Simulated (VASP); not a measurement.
The system is TlCl.

```
Tl Cl
1.0
     0.00000    3.21955    3.21955
     3.21955    0.00000    3.21955
     3.21955    3.21955    0.00000
Tl Cl
1 1
Direct
  0.00000 0.00000 0.00000
  0.50000 0.50000 0.50000
```

The cell comes from a database or a generator and needn't be the stable form of this composition.

```yaml
Program: VASP 6.6.1
Task: relaxation of cell and atoms
Functional: revPBE
Potentials_or_basis: VASP PAW PBE potentials, release 64 (Tl_d, Cl)
Cutoff: 600 eV
k_mesh: 9 × 9 × 9
Occupations: fermi-dirac, width 0.05 eV
Spin: no spin polarisation
```

At the start: pressure 2.2 GPa; volume 33.37 Å³/atom.

Question: Where does the relaxation end?

Answer: Over 4 steps the energy falls by 25.1 meV/atom and the volume is 37.52 Å³/atom (+12.4 %); space group Fm-3m (No. 225, to 0.05 Å).

The path:
```csv
step,energy change (eV),largest force (eV/Å),pressure (GPa),volume (Å³)
1,0.0000,0.0000,2.19,66.74
2,-0.0411,0.0000,0.82,71.25
3,-0.0497,0.0000,-0.17,75.89
4,-0.0502,0.0000,-0.01,75.05
```

Final structure:
```
Tl Cl
1.0
     0.00000    3.34787    3.34787
     3.34787    0.00000    3.34787
     3.34787    3.34787    0.00000
Tl Cl
1 1
Direct
  0.00000 0.00000 0.00000
  0.50000 0.50000 0.50000
```

Caveat: the PAW data sets were made with another functional, which shifts forces and pressure a little.

Timing: the revPBE cell relaxation behind this (2 atoms in its input) took 33 s (wall time) on one MPI rank of AMD EPYC 9R45 (Zen 5). Command: `mpirun -np 1 vasp_std > vasp.out`. The host was shared, so the time is rough.
